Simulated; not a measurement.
**Al₂CdS₄: Electric field gradients**

The cell is a computed structure from the Materials Project (it need not be an observed phase), its atoms then relaxed with PBE in this cell.

Space group Fd-3m:1 (No. 227); a = 10.2780 Å.

| site | Wyckoff | site symmetry | x | y | z |
| --- | --- | --- | --- | --- | --- |
| Al | 16c | .-3m | 0.6250 | 0.6250 | 0.1250 |
| Cd | 8b | -43m | 0.2500 | 0.2500 | 0.7500 |
| S | 32e | .3m | 0.6393 | 0.6393 | 0.3607 |

One atom of each set is listed; the run and its k-mesh use a cell of 14 atoms with edges of 7.27, 7.27, 7.27 Å.

All values are calculated (DFT, PBE, plane waves and PAW, scalar-relativistic, 420 eV cutoff, Γ-centred 5×5×5 k-points, Fermi–Dirac smearing 0.02 eV), not measured.

C_Q = eQV_zz/h, which is 24.18 MHz for Q = 1 b and V_zz = 10²¹ V/m²; η = (V_xx − V_yy)/V_zz.

²⁷Al: I = 5/2, Q = 146.6 mb; 33S: I = 3/2, Q = -69.40 mb. Quadrupole moments are those of Pyykkö's year-2017 table.

Q: Give the quadrupolar parameters of the distinct sites.

A: 

| site | atoms | first shell | V_zz (10²¹ V/m²) | η | C_Q (MHz) |
| --- | --- | --- | --- | --- | --- |
| Al | 4 | 6 S at 2.43 Å | -0.44 | 0.00 | -1.55 |
| Cd | 2 | 4 S at 2.48 Å | 0.00 | – | – |
| S | 8 | 3 Al at 2.43 Å, 1 Cd at 2.48 Å | 1.34 | 0.00 | -2.24 |

An axis of threefold or higher order runs through Al and S, so V_zz lies along it and η is zero. Cd sits on a cubic site, where every gradient vanishes.

Cd has no stable isotope with a ground-state quadrupole moment in the table, so no C_Q is given.

Without spin–orbit coupling (the program notes it for Cd) the gradients can shift by some per cent, and by up to a factor of two, as the program warns.

Timing: a run of the calculation behind this (14 atoms in its input) took 23 s of wall time on one thread of Arm Neoverse V2. The command was `dft run input.yaml --threads 1 --pin off --max-ram 2560MiB --backend cpu --events-out ev --progress --plain --runs-dir out`. The host was shared with other jobs. The program was a development build.
